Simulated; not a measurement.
The system is Nb2O5.

```xyz
7
Lattice="6.5037 -1.9294 0.0000 6.5037 1.9294 0.0000 -0.0588 0.0000 4.0182" Properties=species:S:1:pos:R:3 pbc="T T T"
Nb    1.9019    0.0000    0.2735
Nb   11.0468    0.0000    3.7447
O     4.0375    0.0000    3.9964
O     8.9111    0.0000    0.0218
O     0.0000    0.0000    0.0000
O     1.9083    0.0000    2.0719
O    11.0404    0.0000    1.9463
```

The cell comes from a database or a generator and needn't be the stable form of this composition.

* Program: an electronic-structure code
* Task: relaxation of cell and atoms
* Functional: PBEsol
* Dispersion: D3(BJ)
* Potentials or basis: built-in PAW
* Cutoff: 420 eV (not typed: the program's choice for these potentials)
* k mesh: 7 × 7 × 7
* Occupations: fermi-dirac, width 0.05 eV
* Spin: no spin polarisation

At the start: volume 14.41 Å³/atom.

Q: How do energy, volume and symmetry change on relaxing?

A: It ends after 9 steps and the volume is 13.74 Å³/atom (-4.6 %); space group C2/m (No. 12, to 0.05 Å).

The path:
```tsv
step	energy change (eV)	largest force (eV/Å)	volume (Å³)
1	0.0000	0.6022	100.84
2	-0.1360	0.2106	95.97
3	-0.1363	0.1070	96.49
4	-0.1369	0.1295	96.37
5	-0.1386	0.0218	96.34
6	-0.1387	0.0041	96.33
7	-0.1249	0.0045	96.33
8	-0.1256	0.0022	96.18
9	-0.1250	0.0021	96.18
```

Final structure:
```cif
data_structure
_symmetry_space_group_name_H-M 'P 1'
_symmetry_Int_Tables_number 1
_cell_length_a 6.6939
_cell_length_b 6.6939
_cell_length_c 3.9372
_cell_angle_alpha 90.612
_cell_angle_beta 90.612
_cell_angle_gamma 33.041
_cell_volume 96.18
loop_
_atom_site_label
_atom_site_type_symbol
_atom_site_fract_x
_atom_site_fract_y
_atom_site_fract_z
_atom_site_occupancy
Nb1 Nb 0.14656 0.14656 0.06153 1
Nb2 Nb 0.85344 0.85344 0.93847 1
O1 O 0.31524 0.31524 0.99650 1
O2 O 0.68476 0.68476 0.00350 1
O3 O 0.00000 0.00000 0.00000 1
O4 O 0.14892 0.14892 0.51532 1
O5 O 0.85108 0.85108 0.48468 1
```

Caveat: the plane-wave basis is chosen anew once the cell has moved, so the energies of steps on either side of that aren't comparable; the pressure holds a Pulay correction of +0.6 GPa for the finite cutoff; the PAW data sets come from PBE, with cores solved anew for the run's functional, which leaves a small shift of forces and pressure.

Timing: the PBEsol+D3(BJ) cell relaxation behind this (7 atoms in its input) took 2.2 min of wall time on 4 threads of Intel Xeon at 2.5 GHz (Skylake/Cascade Lake), with a peak memory of 0.64 GiB. The command was `dft run input.yaml --threads 4 --pin off --max-ram 11264MiB --backend cpu --events-out ev --progress --plain --runs-dir out`. The host was shared, so the time is rough. The program was a development build.
